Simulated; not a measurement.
NaHO (space group P2_1/m) relaxed with several functionals (plane waves to 420 eV, scalar-relativistic PAW, no spin-orbit coupling, symmetry kept). The database cell has 10.98 Å³/atom; its temperature or method isn't stated, so the comparison with it is no error of the functional. No moments.

```json
{"functional": "PBE+D3(BJ)", "conventional cell": "a = 3.370 Å, b = 3.437 Å, c = 5.331 Å, α = 90.00°, β = 103.03°, γ = 90.00°", "V (Å³/atom)": "10.03", "against the database cell (%)": "-8.7", "gap on mesh (eV)": "3.39", "largest moment (μB)": "0.00"}
{"functional": "PBEsol", "conventional cell": "a = 3.403 Å, b = 3.374 Å, c = 5.659 Å, α = 90.00°, β = 106.41°, γ = 90.00°", "V (Å³/atom)": "10.39", "against the database cell (%)": "-5.4", "gap on mesh (eV)": "3.00", "largest moment (μB)": "0.00"}
{"functional": "PBE", "conventional cell": "a = 3.437 Å, b = 3.423 Å, c = 6.035 Å, α = 90.00°, β = 106.44°, γ = 90.00°", "V (Å³/atom)": "11.35", "against the database cell (%)": "3.4", "gap on mesh (eV)": "2.84", "largest moment (μB)": "0.00"}
```

Cost: 3 runs of about 6.1 core-minutes in all, on Intel Xeon Platinum 8488C (Sapphire Rapids) (shared hosts).